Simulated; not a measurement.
Na2Te (started from an entry of an open crystallographic database) (r2SCAN geometry), in the program:

```yaml
crystal:
  lattice:
    - [0.00000, 3.63908, 3.63908]
    - [3.63908, 0.00000, 3.63908]
    - [3.63908, 3.63908, 0.00000]
  atoms:
    - { symbol: Na, position: [0.25000, 0.25000, 0.25000] }
    - { symbol: Na, position: [0.75000, 0.75000, 0.75000] }
    - { symbol: Te, position: [0.00000, 0.00000, 0.00000] }
```

G0W0@r2SCAN with 362 empty bands, a screening cutoff of 140 eV and a 4×4×4 mesh (PAW, contour deformation) gives 3.793 eV over the mesh points, from an r2SCAN gap of 2.666 eV; it sums over 379 bands with 339 plane waves in the screening and a wave cutoff of 500 eV. G0W0 here is at a finite number of bands, screening cutoff and k mesh, not at the basis limit. Spin-unpolarised throughout; all numbers are computed.

**Question.** Estimate the gap with frequency model Godby-Needs pole.

**Answer.** 3.818 eV (+0.025 eV), from a Kohn-Sham gap of 2.666 eV.

**Question.** Estimate the gap with potentials of the kind norm-conserving.

**Answer.** 3.793 eV (0.000 eV), from a Kohn-Sham gap of 2.668 eV.

**Question.** Another run gave a Kohn-Sham gap of 2.666 eV and a G0W0 gap of 3.827 eV, summing over 683 bands with 645 plane waves in the screening and a wave cutoff of 500 eV. What was changed?

**Answer.** Empty bands 666, screening cutoff 210 eV. The counts of bands and plane waves show it.

**Question.** Estimate the gap with starting point PBE.

**Answer.** 3.427 eV (-0.366 eV), from a Kohn-Sham gap of 2.085 eV.

Spin-orbit coupling is left out, which matters wherever the heavy atoms make up the band edges.

Time and hardware: 5 timed runs behind this (inputs of 3 atoms) needed 2.2 to 10 min of wall time each (median 2.6 min), on 2 threads of Arm Neoverse V1. Launch command: `dft run input.yaml --threads 2 --pin off --max-ram 3686MiB --backend cpu --events-out ev --progress --plain --runs-dir out`. The hosts were shared with other jobs. The program was a development build.
